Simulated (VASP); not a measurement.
Set up this calculation in VASP 6.6.1, as the native input.

```yaml
Task: single point
Functional: PBE0(alpha)
Potentials_or_basis: VASP PAW PBE potentials, release 64 (O, Li_sv)
Cutoff: 520 eV
k_mesh: 5 × 5 × 6
Occupations: fermi-dirac, width 0.05 eV
Spin: no spin polarisation
Share_of_exact_exchange: 0.05
Grid_for_exact_exchange_PRECFOCK: Fast
Exchange_at_q_=_0: truncated
Further_INCAR_settings: ALGO = Normal; EDIFF = 1e-06
```

The system is LiO.

```
CELL_PARAMETERS angstrom
2.67161 0.00000 0.00000
0.00000 2.67161 0.00000
0.00000 0.00000 2.13188
ATOMIC_POSITIONS crystal
O 0.50000 0.50000 0.50000
Li 0.00000 0.00000 0.00000
```

The cell comes from a database or a generator and needn't be the stable form of this composition.

The input as run:

POSCAR

```
LiO
1.0
    2.6716060000      0.0000000000      0.0000000000
    0.0000000000      2.6716060000      0.0000000000
    0.0000000000      0.0000000000      2.1318820000
O Li
1 1
Direct
    0.5000000000      0.5000000000      0.5000000000
    0.0000000000      0.0000000000      0.0000000000
```

INCAR.step1

```
  ALGO = Normal
  EDIFF = 1E-5
  ENCUT = 520
  GGA = PE
  ISIF = 2
  ISMEAR = -1
  LASPH = T
  LREAL = F
  LWAVE = T
  NELM = 100
  PREC = Accurate
  SIGMA = 0.05
```

INCAR.step2

```
  AEXX = 0.05
  ALGO = Normal
  EDIFF = 1E-6
  ENCUT = 520
  GGA = PE
  HFRCUT = -1
  ISIF = 2
  ISMEAR = -1
  ISTART = 1
  LASPH = T
  LCHARG = F
  LHFCALC = T
  LREAL = F
  LWAVE = F
  NELM = 100
  PREC = Accurate
  PRECFOCK = Fast
  SIGMA = 0.05
```

KPOINTS

```
k-points
0
Gamma
  5 5 6
```

Potentials or basis: VASP PAW PBE potentials, release 64 (O, Li_sv).

Run with:

```console
$ cat potpaw_PBE.64/O/POTCAR potpaw_PBE.64/Li_sv/POTCAR > POTCAR
$ cp INCAR.step1 INCAR
$ mpirun -np 1 vasp_std > vasp.out
$ cp INCAR.step2 INCAR
$ mpirun -np 1 vasp_std > vasp.out
```

It gave:

| Item | Value |
| --- | --- |
| Band gap on the k mesh | none (metal or under the smearing width) |

Caveat: the k mesh is coarse (spacing up to 0.49 Å⁻¹), so the values aren't converged, least of all with exact exchange; an odd number of electrons without spin polarisation forces a metal; a magnetic or distorted state may lie lower.

Run time: 50 s on 1 thread of Intel(R) Xeon(R) 6975P-C (Granite Rapids) (shared host), peak memory 0.11 GiB.
